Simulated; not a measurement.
**Two runs on BaHI**

Structure from Materials Project entry mp-23862 (possibly hypothetical), not relaxed further.

First run: DFT, PBE, all-electron LAPW, scalar-relativistic.

Command: `dft run input.yaml --threads 2 --pin off --max-ram 6144MiB --backend cpu --events-out ev --progress --plain --runs-dir out` The run took 77 s on 2 threads of Intel(R) Xeon(R) Processor @ 2.50GHz (Skylake/Cascade Lake), on a shared host, peak memory 0.41 GiB.

```yaml
crystal:
  lattice:
    - [4.77580877, 0.0, 0.0]
    - [0.0, 4.77580877, 0.0]
    - [0.0, 0.0, 7.80022709]
  atoms:
    - { symbol: Ba, position: [0.5, 0.0, 0.8268958] }
    - { symbol: Ba, position: [0.0, 0.5, 0.1731042] }
    - { symbol: H, position: [0.5, 0.5, 0.0] }
    - { symbol: H, position: [0.0, 0.0, 0.0] }
    - { symbol: I, position: [0.0, 0.5, 0.659566] }
    - { symbol: I, position: [0.5, 0.0, 0.340434] }
kpoints:
  mp_grid: { grid: [4, 4, 3] }
  band_path:
    path:
      - [0.0, 0.0, 0.0]
      - [0.0, 0.5, 0.0]
      - [0.5, 0.5, 0.0]
      - [0.0, 0.0, 0.0]
      - [0.0, 0.0, 0.5]
      - [0.0, 0.5, 0.5]
      - [0.5, 0.5, 0.5]
      - [0.0, 0.0, 0.5]
      - [0.0, 0.5, 0.0]
    npoints: 14
scf:
  occupations: { method: fermi_dirac, width: 0.02 }
hamiltonian:
  xc: pbe
  pseudopotentials: { kind: all_electron, lapw: { basis_error: 0.001 } }
output:
  forces: true
  stress: true
  eigenvalues: true
  populations: true
  dos: { projected: true, de: 0.2, e_range: [-14, 8] }
```

Result: converged; pressure -0.25 GPa; largest force 0.058 eV/Å; gap on the k mesh 3.04 eV (the mesh can miss the band edges); 9 SCF iterations.

No spin–orbit coupling, which matters for the heavy atoms here.

A second run of a changed input logged this at its end:

```
Error: inconsistent input (scf.n_extra_bands, scf.occupations.method): n_bands = 54 leaves no empty band above the 54 bands per channel that the deck's 108 electrons occupy, and the occupations search for the Fermi level (a smearing at a finite width, or tetrahedra): a level found among occupied bands alone can fill a metal as an insulator; raise scf.n_extra_bands until at least 55 bands are solved (omitted, it auto-derives to 71) (see scf.n_extra_bands in the input reference)
```

Q: What was wrong with the input?

A: Too few bands, by this change (others could give a like log):
```diff
@@ -26,5 +26,7 @@
     npoints: 14
 scf:
-  occupations: { method: fermi_dirac, width: 0.02 }
+  occupations: { method: fermi_dirac, width: 0.3 }
+  n_extra_bands: 0
+  max_iter: 50
 hamiltonian:
   xc: pbe
@@ -35,4 +37,3 @@
   eigenvalues: true
   populations: true
-  dos: { projected: true, de: 0.2, e_range: [-14, 8] }
```
